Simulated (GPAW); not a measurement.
# InTe (I4/mmm) in GPAW: a series of runs

Runs on InTe. Level: PBE. Tasks: single point.

Program: GPAW 26.7.0. These are calculated values, not measurements. Logs are shortened: lines on timing, memory, paths and dates and some standing lists are left out, and cuts for length are marked. The log counts tension as positive stress, the text compression.

## 1. The crystal as given

The structure is tetragonal, space group I4/mmm (No. 139). Conventional cell: a = 4.356 Å, b = 4.356 Å, c = 5.790 Å, α = 90.00°, β = 90.00°, γ = 90.00°. Around Te (site symmetry 4/mmm) lie 6 In at 2.90 to 3.08 Å. In (site symmetry 4/mmm) has 6 Te at 2.90 to 3.08 Å as nearest neighbours.

## 2. Single point, PBE, 27.47 Å³/atom

Input file run.py:

```python
from ase import Atoms
from ase.dft.bandgap import bandgap
from ase.io import write
from ase.units import GPa
from gpaw import GPAW, PW

atoms = Atoms(['Te', 'In'],
              cell=[[0.0, 3.08, 2.8952],
                    [3.08, 0.0, 2.8952],
                    [3.08, 3.08, 0.0]],
              scaled_positions=[[0.5, 0.5, 0.5],
                                [0.0, 0.0, 0.0]],
              pbc=True)

calc = GPAW(mode=PW(600),
            xc='PBE',
            kpts={'size': (8, 8, 8), 'gamma': True},
            occupations={'name': 'fermi-dirac', 'width': 0.05},
            nbands=18,
            convergence={'density': 1e-05, 'energy': 1e-05},
            maxiter=150,
            txt='gpaw.txt')
atoms.calc = calc
energy = atoms.get_potential_energy()
forces = atoms.get_forces()
stress = atoms.get_stress()
calc.write('gs.gpw')
write('result.traj', atoms)
print(f'Energy: {energy:.6f} eV')
print('Forces (eV/A):')
print(forces.round(4))
print('Stress (GPa):', (stress / GPa).round(3))
print('Fermi level:', round(calc.get_fermi_level(), 4), 'eV')
print(f'Gap: {bandgap(calc)[0]:.4f} eV, direct: {bandgap(calc, direct=True)[0]:.4f} eV')
```

Potentials or basis: GPAW PAW data sets (gpaw-data 1.2.1), pw.

Run with:

```
$ OMP_NUM_THREADS=1 python run.py
```

gpaw.txt:

```text
__  _  _
 | _ |_)|_||  |
 |__||  | ||/\| - 26.7.0

Input parameters:
  mode=PW(ecut=600.0),
  convergence={'density': 1e-05, 'energy': 1e-05},
  kpts=MonkhorstPack(size=(8, 8, 8), gamma=True),
  maxiter=150,
  nbands=18,
  occupations=Occupations(name='fermi-dirac', width=0.05),
  xc=XC(name='PBE')

Diagonalizing LCAO Hamiltonian
Converting LCAO to pw mode

                Te

       In

Atoms  # Å, Bohr magnetons
|   | symbol |        x |        y |        z |    initial magnetic moments |
|---|--------|----------|----------|----------|-----------------------------|
| 0 |     Te | 3.080000 | 3.080000 | 2.895200 | ( 0.0000,  0.0000,  0.0000) |
| 1 |     In | 0.000000 | 0.000000 | 0.000000 | ( 0.0000,  0.0000,  0.0000) |

Unit cell  # Å
| periodic |        x |        y |        z |  lengths |    angles |
|----------|----------|----------|----------|----------|-----------|
|      yes | 0.000000 | 3.080000 | 2.895200 | 4.227125 | 58.988002 |
|      yes | 3.080000 | 0.000000 | 2.895200 | 4.227125 | 58.988002 |
|      yes | 3.080000 | 3.080000 | 0.000000 | 4.355778 | 62.023997 |

Number of symmetries: 16
Symmetry operations  # r_c * U_cc + t_c -> r_c
|    | kind |            matrix            |
|----|------|------------------------------|
|  0 |  σ   |  1, 0, 0,  1, 0,-1,  1,-1, 0 |
|  1 |  E   |  1, 0, 0,  0, 1, 0,  0, 0, 1 |
|  2 |  C4  |  1, 0,-1,  1, 0, 0,  1,-1, 0 |
|  3 |  σ   |  1, 0,-1,  0, 1,-1,  0, 0,-1 |
|  4 |  σ   |  0, 1, 0,  1, 0, 0,  0, 0, 1 |
|  5 |  C4  |  0, 1, 0,  0, 1,-1, -1, 1, 0 |
|  6 |  C2  |  0, 1,-1,  1, 0,-1,  0, 0,-1 |
|  7 |  σ   |  0, 1,-1,  0, 1, 0, -1, 1, 0 |
|  8 |  C2  |  0,-1, 1,  0,-1, 0,  1,-1, 0 |
|  9 |  σ   |  0,-1, 1, -1, 0, 1,  0, 0, 1 |
| 10 |  S4  |  0,-1, 0,  0,-1, 1,  1,-1, 0 |
| 11 |  C2  |  0,-1, 0, -1, 0, 0,  0, 0,-1 |
| 12 |  C2  | -1, 0, 1,  0,-1, 1,  0, 0, 1 |
| 13 |  S4  | -1, 0, 1, -1, 0, 0, -1, 1, 0 |
| 14 |  i   | -1, 0, 0,  0,-1, 0,  0, 0,-1 |
| 15 |  C2  | -1, 0, 0, -1, 0, 1, -1, 1, 0 |

BZ-sampling:
  Number of BZ points: 512
  Number of IBZ points: 59

  Monkhorst-Pack size: [8, 8, 8]
  Monkhorst-Pack shift: [0.0625, 0.0625, 0.0625]

K-points  # in reciprocal-cell coordinates
|     |                                coordinates |     weight |
|-----|--------------------------------------------|------------|
|   0 | (  0.00000000,   0.00000000,   0.00000000) | 0.00195312 |
|   1 | (  0.12500000,   0.00000000,   0.12500000) | 0.00781250 |
|   2 | (  0.12500000,   0.12500000,   0.00000000) | 0.00390625 |
|   3 | (  0.12500000,   0.12500000,   0.12500000) | 0.01562500 |
|   4 | (  0.12500000,   0.12500000,   0.25000000) | 0.00781250 |
|   5 | (  0.25000000,  -0.25000000,   0.50000000) | 0.00390625 |
|   6 | (  0.25000000,   0.00000000,   0.25000000) | 0.00781250 |
|   7 | (  0.25000000,   0.12500000,   0.12500000) | 0.01562500 |
|   8 | (  0.25000000,   0.12500000,   0.25000000) | 0.03125000 |
|   9 | (  0.25000000,   0.12500000,   0.37500000) | 0.01562500 |
| ... |                                            |            |
|  58 | (  0.50000000,   0.50000000,   0.50000000) | 0.00781250 |

Plane wave coefficients: 1857
Cutoff: 600.0 eV

Spin-components: 1 (collinear spins)
Bands:           18
Projectors:      11
Spin-degeneracy: 2
Datatype:        complex128

Parallelization:
  kpt:    1
  domain: 1
  band:   1

Density:
  Valence electrons: 19.0
  Components: 1
  Grid points: [25 25 25]
  Charge: 0.0  # |e|

Potential:
  Grid points: [25 25 25]

species:
  Te:
    name:    Tellurium
    Z:       52.0
    valence: 6
    core:    46
    charge:  0.0  # [|e|]
    compensation charges:
      type: gauss
      rc: 0.36  # [Å]
      lmax: 2
    cutoffs:
      filter: 2.09  # [Å]
      core: 3.17  # [Å]
    projectors
    | kind |    occ | energy [eV] | rcut [Å] |
    |------|--------|-------------|----------|
    |   5s |  2.000 |     -15.089 |    1.180 |
    |   5p |  4.000 |      -5.955 |    1.196 |
    |    s |        |      12.123 |    1.180 |
    |    p |        |      21.256 |    1.196 |
    |    d |        |       0.000 |    1.238 |

    Using partial waves for Te as LCAO basis

  In:
    name:    Indium
    Z:       49.0
    valence: 13
    core:    36
    charge:  0.0  # [|e|]
    compensation charges:
      type: gauss
      rc: 0.36  # [Å]
      lmax: 2
    cutoffs:
      filter: 2.09  # [Å]
      core: 2.48  # [Å]
    projectors
    | kind |    occ | energy [eV] | rcut [Å] |
    |------|--------|-------------|----------|
    |   5s |  2.000 |      -8.203 |    1.185 |
    |   5p |  1.000 |      -2.521 |    1.244 |
    |   4d | 10.000 |     -18.629 |    1.148 |
    |    s |        |      19.008 |    1.185 |
    |    p |        |      24.691 |    1.244 |
    |    d |        |       8.583 |    1.148 |

    Using partial waves for In as LCAO basis

Reference energy: -344766.103094  # eV

eigensolver:
  PPCG
  Converge bands: occupied
  niter=2

density mixing:
  MSR1-Mixer
  Pratt-step length: 0.05
  Maximum mixing coefficient: 0.75
  Old densities: 10
  SVD Regularization: 0.005
  Good broyden scale: 1.0
  Trust region scale: 1.0
  Backstep threshold: 4.0
  History deletion threshold: 6.0
  Fourier metric: weight=20.0, sigma=0.015

occupation numbers:
  Fermi-Dirac:
    width: 0.0500  # eV

poisson solver:
  ecut: 4800.0  # eV

xc functional:
  name: PBE with 2 nearest neighbor stencil

convergence criteria:
- Maximum integral of absolute [dens]ity change: 1e-05 electrons / valence electron
- Maximum [total energy] change in last 3 cyles: 1e-05 eV / valence electron
- Maximum integral of absolute [eigenst]ate change: 4e-08 eV^2 / valence electron
maximum number of iterations: 150

SCF iterations
|iter     | |      energy | eigst |  dens |
|---------|-|-------------|-------|-------|
|iter:   1| |   -6.425720 | -0.26 |       |
|iter:   2| |   -6.419251 | -2.30 | -1.45 |
|iter:   3| |   -6.383077 | -2.42 | -1.48 |
|iter:   4| |   -6.384802 | -3.93 | -2.04 |
|iter:   5| |   -6.385068 | -4.55 | -2.56 |
|iter:   6| |   -6.385080 | -6.03 | -3.20 |
|iter:   7| |   -6.385080c| -7.38 | -4.24 |
|iter:   8| |   -6.385080c| -7.69c| -4.68 |
|iter:   9| |   -6.385080c| -8.50c| -5.80c|

Converged in 9 steps
Energy contributions relative to reference atoms: (reference = -344766.103094)

Energy contributions:
  Kinetic:          28.780968
  Coulomb:         -25.982949
  Zero:              0.295851
  External:          0.000000
  Xc:               -9.473379
  Entropy:          -0.011140
  Spinorbit:         0.000000
  ----------------------------
  Free energy:      -6.390650
  Extrapolated:     -6.385080

dipole moment: (-20.761001, -20.761001, -19.515341)  # |e|*Ang

Fermi level: 7.532
Eigenvalues  # (at kpt = [0.000, 0.000, 0.000])
| band index |      eig [eV] | occ [0-2] |
|------------|---------------|-----------|
|          0 |        -7.320 |     2.000 |
|        ... |               |           |
|          2 |        -7.263 |     2.000 |
|          3 |        -7.263 |     2.000 |
|          4 |        -7.240 |     2.000 |
|          5 |        -5.593 |     2.000 |
|          6 |         5.272 |     2.000 |
|          7 |         5.581 |     2.000 |
[... 8 lines left out ...]
|         16 |        14.553 |     0.000 |
|         17 |        15.184 |     0.000 |

No gap
No difference between direct/indirect transitions

Forces  # eV/Ang
|       x |        y |       z |
|---------|----------|---------|
| 0.00000 | -0.00000 | 0.00000 |  # Te   0
| 0.00000 |  0.00000 | 0.00000 |  # In   1

Stress tensor  # eV/Ang^3
|         x |         y |         z |
|-----------|-----------|-----------|
| -0.028516 |  0.000000 | -0.000000 |
|  0.000000 | -0.028516 | -0.000000 |
| -0.000000 | -0.000000 | -0.075757 |

# Writing to gs.gpw (mode='')
```

It took 25 s on 1 thread of Arm Neoverse V2, shared host; peak memory 0.19 GiB.

Results:

* Free energy: -6.3906 eV
* Pressure: 7.1 GPa
* Band gap on the k mesh: none (metal or under the smearing width)

Caveat: the density grid can change from cell to cell, which puts small steps into energies and stress.

## 3. Single point, PBE, 28.05 Å³/atom

run.py, as its differences from that of step 2:

```diff
@@ -7,4 +7,4 @@
 atoms = Atoms(['Te', 'In'],
-              cell=[[0.0, 3.08, 2.8952],
-                    [3.08, 0.0, 2.8952],
+              cell=[[0.0, 3.08, 2.9568],
+                    [3.08, 0.0, 2.9568],
                     [3.08, 3.08, 0.0]],
```

Potentials or basis: GPAW PAW data sets (gpaw-data 1.2.1), pw.

Run with:

```
$ OMP_NUM_THREADS=1 python run.py
```

It took 26 s on 1 thread of Arm Neoverse V2, shared host; peak memory 0.19 GiB.

Results (log left out):

| Property | Result |
| --- | --- |
| Free energy | -6.4649 eV |
| Pressure | 5.3 GPa |
| Band gap on the k mesh | none (metal or under the smearing width) |

Caveat: the density grid can change from cell to cell, which puts small steps into energies and stress.
